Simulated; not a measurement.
# CrSiTe3 (R-3): further runs

One crystal, CrSiTe3, is run at these levels: PBEsol; tasks: single point.

All numbers are computed with an electronic-structure code; they aren't measurements. Logs are shortened: lines on timing, memory, paths and dates and some standing lists are left out, and cuts for length are marked.

## 1. The structure

It takes space group R-3 (No. 148, trigonal). Conventional cell: a = 6.831 Å, b = 6.831 Å, c = 21.773 Å, α = 90.00°, β = 90.00°, γ = 120.00°. Te (site symmetry 1) is surrounded by 1 Si at 2.53 Å and 2 Cr at 2.79 to 2.80 Å. Cr (site symmetry 3) is surrounded by 6 Te at 2.79 to 2.80 Å. Si (site symmetry 3) is surrounded by 1 Si at 2.27 Å and 3 Te at 2.53 Å.

The cell is a database's computed one.

## 2. Single point, PBEsol, collinear spin, ferromagnetic start

input.yaml

```yaml
crystal:
  lattice:
    - [3.4152614328, 1.9718021076, 7.2576780084]
    - [-3.4152614328, 1.9718021076, 7.2576780084]
    - [0.0, -3.9436042152, 7.2576780084]
  atoms:
    - { symbol: Te, position: [0.43974779, 0.07765044, 0.72118351] }
    - { symbol: Te, position: [0.07765044, 0.72118351, 0.43974779] }
    - { symbol: Te, position: [0.72118351, 0.43974779, 0.07765044] }
    - { symbol: Te, position: [0.27881649, 0.56025221, 0.92234956] }
    - { symbol: Te, position: [0.92234956, 0.27881649, 0.56025221] }
    - { symbol: Te, position: [0.56025221, 0.92234956, 0.27881649] }
    - { symbol: Cr, position: [0.6661873, 0.6661873, 0.6661873], spin: 3.75 }
    - { symbol: Cr, position: [0.3338127, 0.3338127, 0.3338127], spin: 3.75 }
    - { symbol: Si, position: [0.05220242, 0.05220242, 0.05220242] }
    - { symbol: Si, position: [0.94779758, 0.94779758, 0.94779758] }
hamiltonian:
  xc: pbesol
  pseudopotentials: { kind: paw }
magnetization:
  spin_polarized: true
  initial_magnetization: 7.5
  spin_locking: { lock_magnetization: hard }
kpoints:
  mp_grid: { grid: [4, 4, 4] }
scf:
  occupations: { method: fermi_dirac, width: 0.05 }
  lower_state_search: "off"
output:
  forces: true
  stress: true
  eigenvalues: true
```

Potentials or basis: built-in PAW.

Command:

```bash
$ dft run input.yaml --threads 4 --pin off --max-ram 11264MiB --backend cpu --events-out ev --progress --plain --runs-dir out
```

Output:

```text
Warning: output.stress: scf.convergence.dr2_threshold = 1e-7 eV (the SCF's general default) is looser than the 1e-9 eV advised for a printed stress (1e-10 eV for each atom of the cell: 10). What an SCF threshold leaves in a stress goes as its square root, and in the free energy as the threshold itself, and one threshold admits the most on a small cell: of the crystals measured, under no hybrid functional and no lock of the moments, on runs that ended without the residual-converged pass, on stresses that held no estimate of that error, the worst erred by over 100 MPa in a component at 1e-7 eV an atom and by under 5 at 1e-10. Set scf.convergence.dr2_threshold to 1e-9 eV or tighter. The threshold is an SCF's pass mark: one that does not reach it within its budget of iterations ends unconverged, or closes short of it on a stop that the run arms, and scf.convergence.dr2_threshold's page says what that costs each kind of run
Warning: RAYON_NUM_THREADS=4 ignored (pool sized by the plan → 4); use --threads N
Engine: dft, aarch64-unknown-linux-gnu
Pseudopotentials: kind: paw
Pseudopotential: Te, paw, valence charge 16, recommended cutoff 420 eV (normal), Te.paw
Pseudopotential: Cr, paw, valence charge 14, recommended cutoff 420 eV (normal), Cr.paw
Pseudopotential: Si, paw, valence charge 4, recommended cutoff 420 eV (normal), Si.paw
Functional definition: PBEsol
  exchange = pbesol_x
  correlation = pbesol_c
Crystal: 10 atoms, lattice volume = 293.249 Å³
Basis set: ecut = 420 eV, 5713 PW (Γ), exchange–correlation on 120×120×120 points (8 copies of the dense FFT grid, shifted against one another)
Bands: 84, of which v1, the nominal top of the filled ones, is band 66 counted from 1 (65 counted from 0)
Symmetry: 6 space group operations
Space group: R-3 (ITA 148), of the structure as read, at distance tolerance 6.6e-5 Å
Magnetic group: BNS 148.17 (UNI 1247), of the structure as read, at distance tolerance 6.6e-5 Å
k-points: 14 of 64
Non-local potential: Te, projectors of the file, l = 0: 2, l = 1: 2, l = 2: 2, l = 3: 2
Non-local potential: Cr, projectors of the file, l = 0: 3, l = 1: 2, l = 2: 3, l = 3: 1
Non-local potential: Si, projectors of the file, l = 0: 2, l = 1: 2, l = 2: 2
PAW form: soft (Blöchl's): semilocal exchange-correlation on the pseudo side does not see the compensation charge
PAW frozen core: Te, regenerated for the run's functional, and the local potential with it (the file was generated under x = pbe(κ = 0.804, μ = 0.2195149727645171), c = pbe(β = 0.06672455060314922))
PAW frozen core: Cr, regenerated for the run's functional, and the local potential with it (the file was generated under x = pbe(κ = 0.804, μ = 0.2195149727645171), c = pbe(β = 0.06672455060314922))
PAW frozen core: Si, regenerated for the run's functional, and the local potential with it (the file was generated under x = pbe(κ = 0.804, μ = 0.2195149727645171), c = pbe(β = 0.06672455060314922))
PAW one-centre angular grid: Te, 590 points (default); XC on 64 Gauss nodes
PAW one-centre angular grid: Cr, 590 points (default); XC on 64 Gauss nodes
PAW one-centre angular grid: Si, 110 points (default); XC on 64 Gauss nodes
Initial density: superposition of atomic densities (chi_scale 0.1, normalization cell)
Starting moments: Σ|m| = 7.5 μB on 2 of 10 sites
Initial wavefunctions: pseudopotential atomic-orbital guess
Functional: x = pbesol(κ = 0.804, μ = 0.12345679012345678), c = pbesol(β = 0.046)
SCF iter   1: F=—  HF=-49352.142565 eV  |F-HF|=—  |Δ(HF+E_count)|=         —  Δρ=6.35e-2 (↑6.35e-2 ↓1.59e-2)  dr2=1.56e1  dr2_m=2.95e0  M=7.500 μB ∫|m|=7.515 μB  β_m=0.30  ethr=3.10e-3  ⟨swp⟩=7.5  Hψ=9608  notcnv=0  defer=4
preconditioner: auto → Kerker (q_TF=auto, 2.388 Å⁻¹)  [metal: Δε(μ)=0.057 eV  Ē_g=7.449 eV  σ=0.050 eV  W_gap=0.27  n_scr=64 (ndim 8)  ℏωp=16.2 eV  f_vac=0.045  D(μ)=6.95/eV (n_scr^D=46)]
[... 11 lines left out ...]
SCF iter  12: F=-49350.676080 eV  HF=-49350.676080 eV  |F-HF|=5.38e-8  |Δ(HF+E_count)|=   7.33e-9  Δρ=2.95e-6 (↑2.95e-6 ↓1.62e-6)  dr2=7.97e-8  dr2_m=1.51e-9  M=7.500 μB ∫|m|=7.771 μB  ethr=7.58e-11  ⟨swp⟩=11.6  Hψ=10912  notcnv=0
SCF 1 converged in 12 iterations: F = -49350.676080 eV  dr2 = 7.97e-8
SCF converged after 12 iterations
Stability checked in part: among states of this total moment the steps that led to this state did not find it unstable. No probe was made; neither looks for a lower state of another moment (fixed_total_moment; see scf.lower_state_search)
Magnetization: 7.5000 μB (69.7500 up, 62.2500 down)
Absolute magnetization: 7.7793 μB (∫|ρ↑−ρ↓|, with the PAW one-centre terms)
Spin contamination: 0.2793 ħ² per cell (⟨S²⟩ above its minimum at these occupations)
Per-site moments (μB) at R_I (Å): [(-0.0017287434364795507, 1.0416433332699981), (-0.0017287434364796678, 1.041643333269998), (-0.001728743436479726, 1.0416433332699981), (-0.0017287434364797465, 1.0416433332699981), (-0.0017287434364797547, 1.0416433332699981), (-0.0017287434364795242, 1.0416433332699981), (3.2497842530739383, 1.152250856770389), (3.249784253073938, 1.1522508567703889), (0.04592882449445483, 0.9376991801576694), (0.04592882449445475, 0.9376991801576694)]
Free energy (F): -49350.676080 eV
Harris-Foulkes:  -49350.676080 eV  (|F-HF|=5.38e-8)
Internal energy: -49350.617334 eV  (E = F + TS)
E sigma→0 (E₀):  -49350.646707 eV
Entropy (-TS):   -0.058746 eV (-5.875 meV/atom)
Fermi energy:    7.740101 (↑ 8.486677, ↓ 6.993524) eV
--- Per-component energies (eV) ---
  E_band       = -2218.385993
  E_kinetic    = 1846.842382
  E_local      = -13784.150420  (includes V_loc(G=0)·N_el)
  E_nonlocal   = -1623.474927
  E_hartree    = 7593.099825
  E_xc         = -1121.732445
  E_vxc        = -1066.965600  (∫ρ·V_xc dr)
  E_paw        = -30849.376303  (= ΣΔE_a)
  E_vpaw       = -2776.813064  (= ΣTr[D̂ρ^β])
  E_aug_tail   = -0.000330  (compensation charges beyond the density's cutoff)
  E_ewald      = -11414.457127
  E_core_change = 2.632012  (= ΣΔE_core)
  E_smearing   = -0.058746  (= −TS)
  E_closure    = -0.000000  (closes the sum)
  Σ components = -49350.676080   (vs F -49350.676080, Δ=0.00e0)
--- Forces (eV/Å), atoms counted from 1 ---
  atom   1  Te     0.09014608     0.17783794    -0.05303821
  atom   2  Te     0.10893913    -0.16698777    -0.05303821
  atom   3  Te    -0.19908521    -0.01085017    -0.05303821
  atom   4  Te     0.19908521     0.01085017     0.05303821
  atom   5  Te    -0.10893913     0.16698777     0.05303821
  atom   6  Te    -0.09014608    -0.17783794     0.05303821
  atom   7  Cr     0.00000000    -0.00000000     0.00393938
  atom   8  Cr    -0.00000000     0.00000000    -0.00393938
  atom   9  Si     0.00000000     0.00000000     0.13964381
  atom  10  Si    -0.00000000    -0.00000000    -0.13964381
  max |Σ_I F_I| component: 5.55e-17 eV/Å
--- Stress (GPa, compression-positive) ---
       -1.522570       0.000000      -0.000000
       -0.000000      -1.522570      -0.000000
       -0.000000      -0.000000      -1.411470
  P = ⅓ Tr σ = -1.4855 GPa (-14.855 kbar)
--- Band table (eV; the first three rows and the last of 28) ---
  k-point 0 ↑: bands = ["-64.5516", "-64.5515", "-36.0404", "-36.0403", "-36.0380", "-36.0380", "-36.0356", "-36.0356", "-28.8885", "-28.8885", "-28.8883", "-28.8883", "-28.8872", "-28.8866", "-28.8538", "-28.8538", "-28.8535", "-28.8535", "-28.8529", "-28.8521", "-28.8327", "-28.8322", "-28.8322", "-28.8317", "-28.8317", "-28.8311", "-28.7481", "-28.7461", "-28.7461", "-28.7457", "-28.7451", "-28.7451", "-28.7415", "-28.7399", "-28.7378", "-28.7378", "-28.7368", "-28.7368", "-5.0350", "-3.9645", "-2.9935", "-2.9935", "-2.9590", "-2.9590", "-0.7255", "1.4409", "2.7395", "2.9824", "2.9824", "3.2545", "3.4431", "3.4431", "4.4147", "5.3992", "5.3992", "5.4977", "5.4977", "5.5585", "6.2227", "6.2227", "6.6452", "6.6452", "6.7585", "6.7585", "6.7680", "6.8111", "7.0781", "7.5067", "7.5067", "8.6570", "8.6570", "9.2635", "9.2635", "9.8926", "9.9046", "10.7023", "10.7023", "11.1658", "11.8867", "11.8867", "12.4352", "12.5316", "12.7327", "12.7327"]
  k-point 1 ↑: bands = ["-64.5516", "-64.5515", "-36.0404", "-36.0403", "-36.0380", "-36.0377", "-36.0359", "-36.0355", "-28.8891", "-28.8890", "-28.8881", "-28.8881", "-28.8869", "-28.8864", "-28.8538", "-28.8536", "-28.8535", "-28.8534", "-28.8528", "-28.8523", "-28.8326", "-28.8323", "-28.8323", "-28.8317", "-28.8316", "-28.8311", "-28.7478", "-28.7460", "-28.7460", "-28.7457", "-28.7455", "-28.7451", "-28.7410", "-28.7395", "-28.7383", "-28.7379", "-28.7371", "-28.7368", "-4.8377", "-3.8382", "-3.3924", "-3.1144", "-3.0695", "-3.0326", "-0.4840", "1.3718", "2.7980", "2.9878", "3.0370", "3.6028", "4.0674", "4.4139", "4.7218", "4.8311", "5.1274", "5.3595", "5.5555", "5.6898", "5.7846", "5.9045", "6.2746", "6.3690", "6.6156", "6.6548", "6.8337", "6.8945", "6.9741", "7.1668", "7.3084", "8.5762", "8.6660", "8.8493", "9.0639", "10.2490", "10.4080", "10.6779", "10.9477", "11.1842", "11.8206", "11.9009", "12.0660", "12.4379", "12.8455", "13.0511"]
  k-point 2 ↑: bands = ["-64.5516", "-64.5515", "-36.0404", "-36.0403", "-36.0381", "-36.0373", "-36.0363", "-36.0355", "-28.8896", "-28.8895", "-28.8878", "-28.8876", "-28.8867", "-28.8864", "-28.8537", "-28.8537", "-28.8534", "-28.8533", "-28.8527", "-28.8526", "-28.8326", "-28.8324", "-28.8323", "-28.8317", "-28.8315", "-28.8311", "-28.7473", "-28.7463", "-28.7459", "-28.7458", "-28.7457", "-28.7451", "-28.7401", "-28.7391", "-28.7387", "-28.7380", "-28.7377", "-28.7369", "-4.4650", "-3.9360", "-3.6165", "-3.2795", "-3.1821", "-3.1541", "-0.2659", "1.3531", "2.9747", "3.1936", "3.7913", "3.8442", "4.0728", "4.4876", "4.8411", "4.9310", "4.9595", "5.0993", "5.3517", "5.5227", "5.8639", "5.8949", "6.0233", "6.2085", "6.4450", "6.6116", "6.6176", "6.9113", "6.9580", "7.0794", "7.2967", "8.3045", "8.8188", "8.8836", "9.0171", "9.8218", "10.1522", "10.4251", "11.0181", "11.2379", "11.2676", "11.8793", "12.0611", "12.7599", "12.7699", "13.2615"]
  k-point 13 ↓: bands = ["-61.2823", "-61.2821", "-32.8390", "-32.8387", "-32.7969", "-32.7969", "-32.7941", "-32.7941", "-28.8866", "-28.8866", "-28.8863", "-28.8863", "-28.8852", "-28.8845", "-28.8533", "-28.8533", "-28.8528", "-28.8528", "-28.8524", "-28.8511", "-28.8330", "-28.8320", "-28.8320", "-28.8319", "-28.8319", "-28.8308", "-28.7477", "-28.7453", "-28.7453", "-28.7440", "-28.7440", "-28.7440", "-28.7434", "-28.7422", "-28.7400", "-28.7400", "-28.7388", "-28.7388", "-4.8444", "-4.1063", "-2.9525", "-2.9525", "-2.9367", "-2.9367", "-0.5674", "1.5973", "3.2526", "3.2526", "3.5986", "3.6136", "3.6813", "3.6813", "4.7215", "5.4394", "5.8856", "5.8856", "5.9723", "5.9723", "6.1457", "6.6280", "6.6280", "7.5316", "7.5316", "9.3660", "9.4617", "9.4617", "9.7216", "9.7216", "9.8015", "10.0683", "10.0683", "10.0923", "10.6601", "10.6879", "10.6879", "11.1261", "11.1261", "11.5741", "12.3640", "12.3640", "13.0441", "13.5187", "13.6753", "13.6753"]
```

Run time: 17 s. Hardware: 4 threads of Arm Neoverse V1, shared host; peak memory 1.2 GiB.

Results:

- Free energy: -49350.6761 eV
- Pressure: -1.5 GPa
- Largest force: 0.206 eV/Å
- Net moment: 7.50 μB per cell
- Absolute moment: 7.78 μB per cell
- Site moments: Te -0.00; Cr +3.25; Si +0.05 μB

Forces in eV/Å, atoms in the order of the input:
```
Te   0.090  0.178 -0.053
Te   0.109 -0.167 -0.053
Te  -0.199 -0.011 -0.053
Te   0.199  0.011  0.053
Te  -0.109  0.167  0.053
Te  -0.090 -0.178  0.053
Cr   0.000  0.000  0.004
Cr   0.000  0.000 -0.004
Si   0.000  0.000  0.140
Si   0.000  0.000 -0.140
```

Stress tensor (GPa, compression positive):
```
-1.52  0.00  0.00
 0.00 -1.52  0.00
 0.00  0.00 -1.41
```

Caveat: the total moment is fixed, so each spin has its own Fermi level; only a ferromagnetic start was run, and an antiferromagnetic order may lie lower in energy; the PAW data sets come from PBE, with cores solved anew for the run's functional, which leaves a small shift of forces and pressure; the thresholds are loose for stress.

## 3. Single point, PBEsol, collinear spin, ferromagnetic start

input.yaml, as its differences from that of step 2:

```diff
@@ -12,4 +12,4 @@
     - { symbol: Te, position: [0.56025221, 0.92234956, 0.27881649] }
-    - { symbol: Cr, position: [0.6661873, 0.6661873, 0.6661873], spin: 3.75 }
-    - { symbol: Cr, position: [0.3338127, 0.3338127, 0.3338127], spin: 3.75 }
+    - { symbol: Cr, position: [0.6661873, 0.6661873, 0.6661873], spin: 4.5 }
+    - { symbol: Cr, position: [0.3338127, 0.3338127, 0.3338127], spin: 4.5 }
     - { symbol: Si, position: [0.05220242, 0.05220242, 0.05220242] }
@@ -21,3 +21,3 @@
   spin_polarized: true
-  initial_magnetization: 7.5
+  initial_magnetization: 9.0
   spin_locking: { lock_magnetization: hard }
```

Potentials or basis: built-in PAW.

Command:

```bash
$ dft run input.yaml --threads 4 --pin off --max-ram 11264MiB --backend cpu --events-out ev --progress --plain --runs-dir out
```

Output:

```text
[... 96 lines left out ...]
  k-point 13 ↓: bands = ["-60.8542", "-60.8540", "-32.4151", "-32.4146", "-32.3911", "-32.3911", "-32.3883", "-32.3883", "-28.9109", "-28.9109", "-28.9105", "-28.9105", "-28.9096", "-28.9088", "-28.8768", "-28.8768", "-28.8763", "-28.8763", "-28.8758", "-28.8745", "-28.8582", "-28.8572", "-28.8572", "-28.8571", "-28.8571", "-28.8560", "-28.7760", "-28.7734", "-28.7734", "-28.7721", "-28.7721", "-28.7720", "-28.7710", "-28.7698", "-28.7677", "-28.7677", "-28.7665", "-28.7665", "-4.8186", "-4.0757", "-2.9232", "-2.9232", "-2.9082", "-2.9082", "-0.5717", "1.6281", "3.2784", "3.2784", "3.6444", "3.6691", "3.7182", "3.7182", "4.7626", "5.4829", "5.9409", "5.9409", "6.0485", "6.0485", "6.1758", "6.7259", "6.7259", "7.5727", "7.5727", "9.5375", "9.7083", "9.7083", "9.9534", "9.9534", "10.0576", "10.1277", "10.3155", "10.3155", "10.7944", "10.9704", "10.9704", "11.2323", "11.2323", "11.6541", "12.4022", "12.4022", "13.1035", "13.5567", "13.7555", "13.7555", "14.4184"]
```

Run time: 20 s. Hardware: 4 threads of Arm Neoverse V1, shared host; peak memory 1.2 GiB.

What came out:

```
Free energy     : -49349.4265 eV
Pressure        : -0.7 GPa
Largest force   : 0.540 eV/Å
Net moment      : 9.00 μB per cell
Absolute moment : 9.02 μB per cell
Site moments    : Te +0.06; Cr +3.44; Si +0.07 μB
```

Forces on the atoms (eV/Å):
```
Te   0.009  0.069  0.106
Te   0.056 -0.043  0.106
Te  -0.065 -0.027  0.106
Te   0.065  0.027 -0.106
Te  -0.056  0.043 -0.106
Te  -0.009 -0.069 -0.106
Cr   0.000  0.000 -0.003
Cr   0.000  0.000  0.003
Si   0.000  0.000  0.540
Si   0.000  0.000 -0.540
```

Stress tensor (GPa, compression positive):
```
-0.83  0.00  0.00
 0.00 -0.83  0.00
 0.00  0.00 -0.31
```

Caveat: the total moment is fixed, so each spin has its own Fermi level; only a ferromagnetic start was run, and an antiferromagnetic order may lie lower in energy; the PAW data sets come from PBE, with cores solved anew for the run's functional, which leaves a small shift of forces and pressure; the thresholds are loose for stress. The run has no spin-orbit coupling, so splittings on Te are missing.

## 4. Single point, PBEsol, collinear spin, ferromagnetic start

input.yaml, as its differences from that of step 3:

```diff
@@ -12,4 +12,4 @@
     - { symbol: Te, position: [0.56025221, 0.92234956, 0.27881649] }
-    - { symbol: Cr, position: [0.6661873, 0.6661873, 0.6661873], spin: 4.5 }
-    - { symbol: Cr, position: [0.3338127, 0.3338127, 0.3338127], spin: 4.5 }
+    - { symbol: Cr, position: [0.6661873, 0.6661873, 0.6661873], spin: 6.0 }
+    - { symbol: Cr, position: [0.3338127, 0.3338127, 0.3338127], spin: 6.0 }
     - { symbol: Si, position: [0.05220242, 0.05220242, 0.05220242] }
@@ -21,3 +21,3 @@
   spin_polarized: true
-  initial_magnetization: 9.0
+  initial_magnetization: 12.0
   spin_locking: { lock_magnetization: hard }
```

Command:

```bash
$ dft run input.yaml --threads 4 --pin off --max-ram 11264MiB --backend cpu --events-out ev --progress --plain --runs-dir out
```

Run time: 22 s. Hardware: 4 threads of Arm Neoverse V1, shared host; peak memory 1.3 GiB.

It converged, with:

```yaml
Free_energy: -49346.1987 eV
Pressure: 1.5 GPa
Largest_force: 1.011 eV/Å
Net_moment: 12.00 μB per cell
Absolute_moment: 12.00 μB per cell
Site_moments: Te +0.19; Cr +3.81; Si +0.12 μB
```

Forces on the atoms (eV/Å):
```
Te  -0.052 -0.044  0.503
Te  -0.012  0.067  0.503
Te   0.064 -0.023  0.503
Te  -0.064  0.023 -0.503
Te   0.012 -0.067 -0.503
Te   0.052  0.044 -0.503
Cr   0.000  0.000 -0.008
Cr   0.000  0.000  0.008
Si   0.000  0.000  1.011
Si   0.000  0.000 -1.011
```

Stress tensor (GPa, compression positive):
```
1.08 0.00 0.00
0.00 1.08 0.00
0.00 0.00 2.21
```

Caveat: the total moment is fixed, so each spin has its own Fermi level; only a ferromagnetic start was run, and an antiferromagnetic order may lie lower in energy; the PAW data sets come from PBE, with cores solved anew for the run's functional, which leaves a small shift of forces and pressure; forces of over 1 eV/Å show positions far from the minimum, so gaps and moduli don't describe the material at rest; the thresholds are loose for stress. Spin-orbit coupling is left out, which matters for the levels of Te.

## 5. The runs side by side

| fixed moment (μB) | pressure (GPa) | moment (μB) | largest force (eV/Å) |
| --- | --- | --- | --- |
| 7.5 | -1.5 | 7.50 | 0.21 |
| 9.0 | -0.7 | 9.00 | 0.54 |
| 12.0 | 1.5 | 12.00 | 1.01 |

Alike in all rows: task single point; level PBEsol; potentials or basis built-in PAW; spin collinear, ferromagnetic start; cell as given; k mesh 4 × 4 × 4; cutoff (eV) 420; smearing fermi-dirac 0.05 eV.

Caveats: the total moment is fixed, so each spin has its own Fermi level; only a ferromagnetic start was run, and an antiferromagnetic order may lie lower in energy; the PAW data sets come from PBE, with cores solved anew for the run's functional, which leaves a small shift of forces and pressure; the thresholds are loose for stress; forces of over 1 eV/Å show positions far from the minimum, so gaps and moduli don't describe the material at rest (some runs).

Total energies depend on the potentials used, so only differences within one code and one set of settings carry meaning.
